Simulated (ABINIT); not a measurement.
# PtS (P4_2/mmc) in ABINIT: single point with PBEsol

Aim: the single point of PtS with PBEsol.

Everything below comes from runs of ABINIT 10.8.3 (patched build). Logs are shortened: lines on timing, memory, paths and dates and some standing lists are left out, and cuts for length are marked. The log counts tension as positive stress, the text compression.

### 1 The structure

Symmetry: P4_2/mmc, No. 131, tetragonal system. Conventional cell: a = 3.494 Å, b = 3.494 Å, c = 6.116 Å, α = 90.00°, β = 90.00°, γ = 90.00°. Pt (site symmetry mmm) is surrounded by 4 S at 2.32 Å. Around S (site symmetry -4m2) lie 4 Pt at 2.32 Å.

The cell comes from a database or a generator and needn't be the stable form of this composition.

### 2 Single point, PBEsol

run.abi

```
# Pseudopotentials
pp_dirpath "./"
pseudos "Pt.GGA_PBE-dft.xml, S.GGA_PBE-dft.xml"

# Structure
acell 3*1.0
rprim
     6.6035756227     0.0000000000     0.0000000000
     0.0000000000     6.6035756227     0.0000000000
     0.0000000000     0.0000000000    11.5581203498
ntypat 2
znucl 78 16
natom 4
typat 1 1 2 2
xcart
     0.0000000000     1.7472308650     0.0000000000
     1.7472308650     0.0000000000     3.0581469450
     0.0000000000     0.0000000000     1.5290734725
     0.0000000000     0.0000000000     4.5872204175 Angstrom

# Plane-wave basis
ecut 14.0
pawecutdg 28.0
pawxcdev 0
pawovlp 30

# k points
kptopt 1
ngkpt 6 6 4
nshiftk 1
shiftk 0.0 0.0 0.0

# Exchange and correlation
ixc -116133

# Bands and occupations
nband 29
occopt 3
tsmear 0.05 eV

# SCF cycle
nstep 100
tolvrs 1.0e-9

# Output
iomode 3
prtwf 0
prteig 0
prtebands 0
enunit 1
prtden 1
prtvha 1
prtvclmb 1
prtpot 1
```

Potentials or basis: unnamed-code PAW PBE default generated set, frozen core.

Started as:

```console
> abinit run.abi > log 2>&1
```

run.abo:

```text
[... set-up lines left out ...]
 ETOT  1  -261.99337350105    -2.620E+02 3.032E+00 1.634E+01
 ETOT  2  -263.47361071503    -1.480E+00 1.829E-02 1.365E+01
 ETOT  3  -263.40067108822     7.294E-02 1.278E-02 1.306E+00
 ETOT  4  -263.39900253624     1.669E-03 1.792E-03 7.433E-02
 ETOT  5  -263.39868175580     3.208E-04 4.542E-04 3.003E-03
 ETOT  6  -263.39868908812    -7.332E-06 4.654E-04 4.519E-04
 ETOT  7  -263.39868671069     2.377E-06 2.184E-04 5.466E-05
 ETOT  8  -263.39868729237    -5.817E-07 3.518E-04 6.915E-06
 ETOT  9  -263.39868732563    -3.326E-08 1.394E-04 3.110E-07
 ETOT 10  -263.39868732603    -4.023E-10 2.036E-04 3.857E-08
 ETOT 11  -263.39868732603     9.322E-12 7.256E-05 5.915E-10

 At SCF step   11       nres2   =  5.91E-10 < tolvrs=  1.00E-09 =>converged.

 Cartesian components of stress tensor (hartree/bohr^3)
  sigma(1 1)=  8.40649431E-05  sigma(3 2)=  0.00000000E+00
  sigma(2 2)=  8.40649431E-05  sigma(3 1)=  0.00000000E+00
  sigma(3 3)=  1.35698311E-04  sigma(2 1)=  0.00000000E+00

--- !ResultsGS
iteration_state: {dtset: 1, }
comment   : Summary of ground state results
lattice_vectors:
- [  6.6035756,   0.0000000,   0.0000000, ]
- [  0.0000000,   6.6035756,   0.0000000, ]
- [  0.0000000,   0.0000000,  11.5581203, ]
lattice_lengths: [   6.60358,    6.60358,   11.55812, ]
lattice_angles: [ 90.000,  90.000,  90.000, ] # degrees, (23, 13, 12)
lattice_volume:   5.0401739E+02
convergence: {deltae:  9.322E-12, res2:  5.915E-10, residm:  7.256E-05, diffor: null, }
etotal    :  -2.63398687E+02
entropy   :   0.00000000E+00
fermie    :   2.24577997E-01
cartesian_stress_tensor: # hartree/bohr^3
- [  8.40649431E-05,   0.00000000E+00,   0.00000000E+00, ]
- [  0.00000000E+00,   8.40649431E-05,   0.00000000E+00, ]
- [  0.00000000E+00,   0.00000000E+00,   1.35698311E-04, ]
pressure_GPa:  -2.9796E+00
xred      :
- [  1.6907E-10,   5.0000E-01,   1.7008E-10, Pt]
- [  5.0000E-01,   1.6907E-10,   5.0000E-01, Pt]
- [  1.6907E-10,   1.6907E-10,   2.5000E-01,  S]
- [  1.6907E-10,   1.6907E-10,   7.5000E-01,  S]
cartesian_forces: # hartree/bohr
- [  1.19459661E-31,   1.79189491E-31,  -3.95859630E-30, ]
- [  1.19459661E-31,   1.79189491E-31,  -3.95859630E-30, ]
- [  5.97298305E-31,  -7.76487796E-31,   7.50768265E-30, ]
- [ -8.36217627E-31,   4.18108813E-31,   4.09509963E-31, ]
force_length_stats: {min:   1.02067297E-30, max:   7.57132731E-30, mean:   4.13022509E-30, }
...

 Integrated electronic density in atomic spheres:
 ------------------------------------------------
 Atom  Sphere_radius  Integrated_density
    1        2.63806         17.19751241
    2        2.63806         17.19751241
    3        2.49066          5.71329647
    4        2.49066          5.71329647

================================================================================

 ----iterations are completed or convergence reached----

 Mean square residual over all n,k,spin=   15.761E-08; max=  72.559E-06
 reduced coordinates (array xred) for    4 atoms
       0.000000000169      0.500000000169      0.000000000170
       0.500000000169      0.000000000169      0.500000000170
       0.000000000169      0.000000000169      0.250000000170
       0.000000000169      0.000000000169      0.750000000170
 rms dE/dt=  4.1033E-29; max dE/dt=  6.3109E-30; dE/dt below (all hartree)
    1       0.000000000000      0.000000000000      0.000000000000
    2       0.000000000000      0.000000000000      0.000000000000
    3      -0.000000000000      0.000000000000     -0.000000000000
    4       0.000000000000     -0.000000000000     -0.000000000000

 cartesian coordinates (angstrom) at end:
    1      0.00000000059081     1.74723086440919     0.00000000104025
    2      1.74723086440919     0.00000000059081     3.05814694395975
    3      0.00000000059081     0.00000000059081     1.52907347250000
    4      0.00000000059081     0.00000000059081     4.58722041541950

 cartesian forces (hartree/bohr) at end:
    1      0.00000000000000     0.00000000000000    -0.00000000000000
    2      0.00000000000000     0.00000000000000    -0.00000000000000
    3      0.00000000000000    -0.00000000000000     0.00000000000000
    4     -0.00000000000000     0.00000000000000     0.00000000000000
 frms,max,avg= 2.7355758E-30 7.5076826E-30   0.000E+00  0.000E+00  0.000E+00 h/b

 cartesian forces (eV/Angstrom) at end:
    1      0.00000000000000     0.00000000000000    -0.00000000000000
    2      0.00000000000000     0.00000000000000    -0.00000000000000
    3      0.00000000000000    -0.00000000000000     0.00000000000000
    4     -0.00000000000000     0.00000000000000     0.00000000000000
 frms,max,avg= 1.4066896E-28 3.8606056E-28   0.000E+00  0.000E+00  0.000E+00 e/A
 length scales=  1.000000000000  1.000000000000  1.000000000000 bohr
              =  0.529177210544  0.529177210544  0.529177210544 angstroms
 Fermi (or HOMO) energy (eV) =   6.11108   Average Vxc (eV)= -11.31131
 Eigenvalues (   eV  ) for nkpt=  30  k points:
 kpt#   1, nband= 29, wtk=  0.00694, kpt=  0.0000  0.0000  0.0000 (reduced coord)
 -92.29846  -92.29838  -46.82296  -46.82296  -46.73451  -46.72483  -45.96444  -45.96444
  -9.51286   -7.33776   -2.96176   -0.38926   -0.38926    1.59348    2.52985    2.95543
   3.15976    3.15976    3.70402    3.70402    3.74407    3.96304    4.05028    4.42292
   9.29709    9.29709    9.42616   10.97164   12.81321
 prteigrs : prtvol=0 or 1, do not print more k-points.

--- !EnergyTerms
iteration_state     : {dtset: 1, }
comment             : Components of total free energy in Hartree
kinetic             :  5.48704549244330E+01
hartree             :  6.78716270504397E+01
xc                  : -2.62081329586825E+01
Ewald energy        : -1.82186855772871E+02
psp_core            :  1.10235652640729E+01
local_psp           : -1.89654435580568E+02
PAW spherical_terms :  8.85101294796929E-01
internal            : -2.63398675778380E+02
'-kT*entropy'       : -1.02802015506359E-05
total_energy        : -2.63398686058581E+02
total_energy_eV     : -7.16744338302395E+03
...

--- !EnergyTermsDC
iteration_state     : {dtset: 1, }
comment             : '"Double-counting" decomposition of free energy'
band_energy         : -3.28399125035204E+01
Ewald energy        : -1.82186855772871E+02
psp_core            :  1.10235652640729E+01
xc_dc               : -6.54167345431071E+01
PAW spherical_terms :  6.02126050960214E+00
internal            : -2.63398677045824E+02
'-kT*entropy'       : -1.02802015506359E-05
total_energy_dc     : -2.63398687326026E+02
total_energy_dc_eV  : -7.16744341751286E+03
...

--- !EnergyTermsWithPAWCore
iteration_state     : {dtset: 1, }
comment             : 'Components of total free energy, including PAW core contributions'
Total energy        : -3.37324609345680E+04
Total energy DC     : -3.37324609358354E+04
Total energy (eV)   : -9.17907023517995E+05
Total energy DC (eV): -9.17907023552484E+05
...

 Cartesian components of stress tensor (hartree/bohr^3)
  sigma(1 1)=  8.40649431E-05  sigma(3 2)=  0.00000000E+00
  sigma(2 2)=  8.40649431E-05  sigma(3 1)=  0.00000000E+00
  sigma(3 3)=  1.35698311E-04  sigma(2 1)=  0.00000000E+00

-Cartesian components of stress tensor (GPa)         [Pressure= -2.9796E+00 GPa]
- sigma(1 1)=  2.47327602E+00  sigma(3 2)=  0.00000000E+00
- sigma(2 2)=  2.47327602E+00  sigma(3 1)=  0.00000000E+00
- sigma(3 3)=  3.99238215E+00  sigma(2 1)=  0.00000000E+00

== END DATASET(S) ==============================================================
================================================================================

 -outvars: echo values of variables after computation  --------
            acell      1.0000000000E+00  1.0000000000E+00  1.0000000000E+00 Bohr
           etotal     -2.6339868733E+02
            fcart      1.1945966099E-31  1.7918949149E-31 -3.9585963044E-30
                       1.1945966099E-31  1.7918949149E-31 -3.9585963044E-30
                       5.9729830496E-31 -7.7648779645E-31  7.5076826463E-30
                      -8.3621762694E-31  4.1810881347E-31  4.0950996253E-31
            rprim      6.6035756227E+00  0.0000000000E+00  0.0000000000E+00
                       0.0000000000E+00  6.6035756227E+00  0.0000000000E+00
                       0.0000000000E+00  0.0000000000E+00  1.1558120350E+01
           strten      8.4064943147E-05  8.4064943147E-05  1.3569831115E-04
                       0.0000000000E+00  0.0000000000E+00  0.0000000000E+00
           xangst      5.9081381274E-10  1.7472308644E+00  1.0402487734E-09
                       1.7472308644E+00  5.9081381274E-10  3.0581469440E+00
                       5.9081381274E-10  5.9081381274E-10  1.5290734725E+00
                       5.9081381274E-10  5.9081381274E-10  4.5872204154E+00
             xred      1.6907147904E-10  5.0000000017E-01  1.7007828479E-10
                       5.0000000017E-01  1.6907147904E-10  5.0000000017E-01
                       1.6907147904E-10  1.6907147904E-10  2.5000000017E-01
                       1.6907147904E-10  1.6907147904E-10  7.5000000017E-01
 Calculation completed.
```

It took 88 s on 1 thread of Arm Neoverse V2, shared host; peak memory 0.33 GiB.

What came out:

| Property | Result |
| --- | --- |
| Free energy | -7167.4434 eV |
| Pressure | -3.0 GPa |
| Band gap on the k mesh | 0.42 eV, direct |

Stress tensor (GPa, compression positive):
```
-2.47  0.00  0.00
 0.00 -2.47  0.00
 0.00  0.00 -3.99
```

Levels at points of the mesh, in eV from the valence-band top:
```
           k point  band 21  band 22  band 23  band 24  band 25  band 26  band 27  band 28
(0.00, 0.00, 0.00)    -2.11    -1.89    -1.80    -1.43     3.44     3.44     3.57     5.12
(0.50, 0.00, 0.00)    -2.08    -0.92    -0.43    -0.32     1.30     2.65     2.79     4.92
(0.50, 0.50, 0.00)    -2.30    -1.87     0.00     0.00     0.42     1.25     4.25     5.80
(0.00, 0.00, 0.50)    -1.96    -1.96    -0.31    -0.31     1.50     1.50     5.61     5.61
(0.50, 0.00, 0.50)    -1.98    -1.86    -1.81    -0.52     2.09     3.48     3.76     5.58
(0.50, 0.50, 0.50)    -1.09    -1.09    -0.21    -0.21     1.67     1.67     3.29     3.29
```

Caveat: the PAW data sets were made with another functional, which shifts forces and pressure a little; spin-orbit coupling is left out, which moves the levels of the heavy elements; the atomic spheres overlap. PBEsol gaps usually lie below the measured ones, often by a third to a half.
